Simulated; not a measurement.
**TiFe: competing magnetic orders**

Which arrangement of moments is lowest in this cell of TiFe? Methods of the runs shown: PAW and LAPW. Its runs: parallel moments (PAW and LAPW); no spin polarisation (PAW); moments start +- (PAW and LAPW).

Method: DFT PBE, with the methods named in each step.

### Step 1. Starting point

Symmetry: Pm-3m, No. 221, cubic system. Conventional cell: a = 2.976 Å, b = 2.976 Å, c = 2.976 Å, α = 90.00°, β = 90.00°, γ = 90.00°. Around Ti (site symmetry m-3m) lie 8 Fe at 2.58 Å. Fe (site symmetry m-3m) has 8 Ti at 2.58 Å as nearest neighbours.

Coordinates:

```
CELL_PARAMETERS angstrom
0.00000 2.97600 2.97600
2.97600 0.00000 0.00000
0.00000 2.97600 -2.97600
ATOMIC_POSITIONS crystal
Ti 0.50000 0.50000 0.00000
Ti 0.00000 0.50000 0.50000
Fe 0.00000 0.00000 0.00000
Fe 0.50000 0.00000 0.50000
```

In patterns such as +-, the signs follow the magnetic atoms in the order of the input.

Atoms are numbered in the order of the input: Ti1, Ti2, Fe3, Fe4.

### Step 2. Parallel moments, PAW

The input, input.yaml:

```yaml
crystal:
  lattice:
    - [0.0, 2.976, 2.976]
    - [2.976, 0.0, 0.0]
    - [0.0, 2.976, -2.976]
  atoms:
    - { symbol: Ti, position: [0.5, 0.5, 0.0] }
    - { symbol: Ti, position: [0.0, 0.5, 0.5] }
    - { symbol: Fe, position: [0.0, 0.0, 0.0], spin: 3.0 }
    - { symbol: Fe, position: [0.5, 0.0, 0.5], spin: 3.0 }
magnetization:
  spin_polarized: true
kpoints:
  mp_grid: { grid: [8, 12, 8] }
scf:
  occupations: { method: fermi_dirac, width: 0.05 }
  lower_state_search: "off"
hamiltonian:
  xc: pbe
  pseudopotentials: { kind: paw }
output:
  forces: true
  stress: true
  eigenvalues: true
  populations: true
```

Started as:

```console
dft run input.yaml --threads 2 --pin off --max-ram 6144MiB --backend cpu --events-out ev --progress --plain --runs-dir out
```

### Step 3. Parallel moments, LAPW

input.yaml, as its differences from that of step 2:

```diff
@@ -19,3 +19,3 @@
   xc: pbe
-  pseudopotentials: { kind: paw }
+  pseudopotentials: { kind: all_electron, lapw: { basis_error: 0.0005 } }
 output:
```

### Step 4. No spin polarisation, PAW

The input, input.yaml:

```yaml
crystal:
  lattice:
    - [0.0, 2.976, 2.976]
    - [2.976, 0.0, 0.0]
    - [0.0, 2.976, -2.976]
  atoms:
    - { symbol: Ti, position: [0.5, 0.5, 0.0] }
    - { symbol: Ti, position: [0.0, 0.5, 0.5] }
    - { symbol: Fe, position: [0.0, 0.0, 0.0] }
    - { symbol: Fe, position: [0.5, 0.0, 0.5] }
kpoints:
  mp_grid: { grid: [8, 12, 8] }
scf:
  occupations: { method: fermi_dirac, width: 0.05 }
  lower_state_search: "off"
hamiltonian:
  xc: pbe
  pseudopotentials: { kind: paw }
output:
  forces: true
  stress: true
  eigenvalues: true
  write_density: true
  write_potential: true
  elf: true
  volumetric_format: npy
```

### Step 5. Moments start +-, PAW

input.yaml, as its differences from that of step 4:

```diff
@@ -8,4 +8,6 @@
     - { symbol: Ti, position: [0.0, 0.5, 0.5] }
-    - { symbol: Fe, position: [0.0, 0.0, 0.0] }
-    - { symbol: Fe, position: [0.5, 0.0, 0.5] }
+    - { symbol: Fe, position: [0.0, 0.0, 0.0], spin: 3.0 }
+    - { symbol: Fe, position: [0.5, 0.0, 0.5], spin: -3.0 }
+magnetization:
+  spin_polarized: true
 kpoints:
@@ -22,2 +24,3 @@
   eigenvalues: true
+  populations: true
   write_density: true
```

### Step 6. Moments start +-, LAPW

input.yaml, as its differences from that of step 5:

```diff
@@ -19,3 +19,3 @@
   xc: pbe
-  pseudopotentials: { kind: paw }
+  pseudopotentials: { kind: all_electron, lapw: { basis_error: 0.0005 } }
 output:
@@ -25,5 +25 @@
   populations: true
-  write_density: true
-  write_potential: true
-  elf: true
-  volumetric_format: npy
```

(Steps that only read results are left out.)

**Question.** What will these runs give? Wanted: lowest state (for each run or level that gives them).

**Answer**, as computed:

| quantity | value |
| --- | --- |
| lowest state (LAPW), reached from several starts | Ti1 0.00, Ti2 0.00, Fe3 0.00, Fe4 0.00 μB |
| lowest state (PAW), reached from several starts | Ti1 0.00, Ti2 0.00, Fe3 0.00, Fe4 0.00 μB |
| its gain over no spin (PAW) | 0.0 meV/cell |

In words: By LAPW the starts «moments start +-» and «parallel moments» end in one state, the lowest found. By PAW the starts «parallel moments» and «moments start +-» end in one state, the lowest found. In «parallel moments», «moments start +-» the moments died away, leaving the non-magnetic state. A run can end in another pattern than it began with. Only this cell's orders were tried, so longer waves of spin are out of reach.

Run times: 5 timed runs behind this (inputs of 4 atoms) took 6.8 s to 3.2 min of wall time each (median 25 s), on 2 threads of Arm Neoverse V1. The hosts were shared, and the program was a development build.
